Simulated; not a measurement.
## Computed properties of LuSe

```yaml
crystal:
  lattice:
    - [0.00000, 2.78800, 2.78800]
    - [2.78800, 0.00000, 2.78800]
    - [2.78800, 2.78800, 0.00000]
  atoms:
    - { symbol: Lu, position: [0.00000, 0.00000, 0.00000] }
    - { symbol: Se, position: [0.50000, 0.50000, 0.50000] }
```

Atom numbers follow the list: Lu1, Se2.

The cell is COD entry 1538176, as deposited and not checked against the literature; nothing was relaxed.

No spin–orbit coupling, which matters for the heavy atoms here.

Methods: DFT, PBE, all-electron LAPW, scalar-relativistic; DFT, PBE, PAW with the program's default frozen-core files, scalar-relativistic.

For LAPW: a Γ-centred 9×9×9 k mesh, Fermi–Dirac smearing of 0.02 eV, basis error target 1 meV/atom, no spin polarisation. PAW takes a cutoff of 420 eV at this cell. The runs share mesh, smearing and spin set-up. Values come from LAPW unless marked.

* Pressure at this cell: 3.02 GPa
* Band gap: none: with an odd electron count and no spin polarisation the bands can't all be full, a metal in this set-up (spin order or a larger cell could open a gap)
* Density of states at the Fermi level (0.2 eV bin): 0.99 states/eV per cell
* Löwdin charges (with 0.07 e of the cell spilling out of the atomic basis, so their sizes and signs hang on that basis): Lu1 0.14, Se2 -0.08 e
* Bader charges (from the PAW run): Lu1 +1.56, Se2 -1.56 e
* Volume per atom: 146.2 bohr³

Of two timed runs behind this (inputs of 2 atoms), the shorter needed 33 s of wall time and the longer 34 s, on one thread (processor not recorded). Launch command: `dft run input.yaml --threads 1 --pin off --max-ram 2048MiB --backend cpu --events-out ev --progress --plain --runs-dir out`. The program was a development build.
